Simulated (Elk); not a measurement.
# Band structure of N

```
N
1.0
     2.51947    0.00000    0.00000
    -1.25974    2.18193    0.00000
     0.00000    0.00000    2.44600
N
2
Direct
  0.66667 0.33333 0.25000
  0.33333 0.66667 0.75000
```

Atom numbers follow the list: N1, N2.

The cell is the one relaxed in the Materials Project (mp-1061298), not relaxed further here; entries there can be hypothetical.

Computed with DFT, PBE, all-electron APW+lo, Dirac cores, scalar-relativistic bands (Elk 11.2.3 with local patches).

The runs use a Γ-centred 13×13×12 k mesh, Fermi–Dirac smearing of 0.0544 eV, R·Kmax = 8 on the mean sphere radius, lmax = 10, no spin polarisation; no run of a second program bears this one out, and levels, gaps and moments can depend on Elk's basis and start.

Points in fractions of the reciprocal vectors of this cell: Γ (0, 0, 0), M (0.5, 0, 0), K (0.333, 0.333, 0), A (0, 0, 0.5), L (0.5, 0, 0.5), H (0.333, 0.333, 0.5). The path joins them by straight lines in the order Γ–M–K–Γ–A–L–H–A–L; legs that retrace an earlier one aren't tabulated. Energies are in eV from the Fermi level.

Problem. Metal or insulator at this level of theory?

Solution. No gap opens: metallic or semimetallic.

Problem. Tabulate bands 2 to 8, counted from the lowest band of the run, along the path.

Solution. 
```
k (1/Å)  point  band 2  band 3  band 4  band 5  band 6  band 7  band 8
   0.00      Γ   -5.82   -4.87   -2.43   -2.43    2.75    2.75    6.07
   0.29          -6.58   -4.67   -2.80   -2.37    2.66    3.11    5.76
   0.58          -8.47   -4.10   -3.59   -2.29    2.50    3.84    4.90
   0.86         -10.86   -4.36   -3.21   -2.27    2.46    3.66    4.49
   1.15         -13.21   -4.88   -2.30   -2.17    2.35    2.57    4.89
   1.44      M  -14.56   -5.07   -2.33   -1.58    1.65    2.64    5.02
   1.72         -14.55   -6.46   -1.39   -1.10    1.46    2.60    4.85
   1.99         -14.73   -8.24   -0.84    0.47    0.91    2.32    4.53
   2.27      K  -15.58   -8.94    0.03    0.03    1.61    1.61    4.42
   2.55         -14.13   -8.38   -1.08    0.61    1.17    2.30    4.46
   2.83         -12.33   -7.07   -2.25   -0.42    2.48    2.60    4.42
   3.10         -10.30   -5.46   -3.31   -1.32    2.63    3.81    4.18
   3.38          -8.23   -4.15   -3.91   -1.98    2.61    3.69    4.98
   3.66          -6.52   -4.68   -2.81   -2.34    2.68    3.08    5.79
   3.93      Γ   -5.82   -4.87   -2.43   -2.43    2.75    2.75    6.07
   4.19          -7.76   -3.29   -2.29   -2.29    2.68    2.68    5.84
   4.45         -10.28   -1.87   -1.87   -1.70    2.45    2.45    5.19
   4.70         -12.79   -1.21   -1.21   -0.38    2.01    2.01    4.25
   4.96         -15.13   -0.39   -0.39    0.82    1.35    1.35    3.15
   5.22      A  -17.20    0.51    0.51    0.51    0.51    2.00    2.00
   5.51         -16.98   -0.93   -0.93    0.36    0.36    2.92    2.92
   5.79         -16.32   -3.21   -3.21    0.00    0.00    3.71    3.71
   6.08         -15.29   -5.58   -5.58   -0.42   -0.42    3.99    3.99
   6.37         -14.09   -7.67   -7.67   -0.73   -0.73    4.00    4.00
   6.66      L  -13.40   -8.67   -8.67   -0.85   -0.85    3.97    3.97
   6.87         -13.31   -8.63   -8.63   -1.43   -1.43    4.41    4.41
   7.07         -13.08   -8.54   -8.54   -2.59   -2.59    5.20    5.20
   7.28         -12.78   -8.52   -8.52   -3.57   -3.57    5.76    5.76
   7.49      H  -12.61   -8.57   -8.57   -3.93   -3.93    5.94    5.94
   7.77         -13.08   -8.17   -8.17   -3.42   -3.42    5.69    5.69
   8.04         -14.22   -6.88   -6.88   -2.32   -2.32    5.14    5.14
   8.32         -15.42   -5.04   -5.04   -1.12   -1.12    4.49    4.49
   8.60         -16.38   -2.94   -2.94   -0.16   -0.16    3.79    3.79
   8.87         -16.99   -0.85   -0.85    0.36    0.36    2.88    2.88
   9.15      A  -17.20    0.51    0.51    0.51    0.51    2.00    2.00
```

Cost: the Elk run behind this (2 atoms in its input) took 33 s on one thread (processor not recorded).
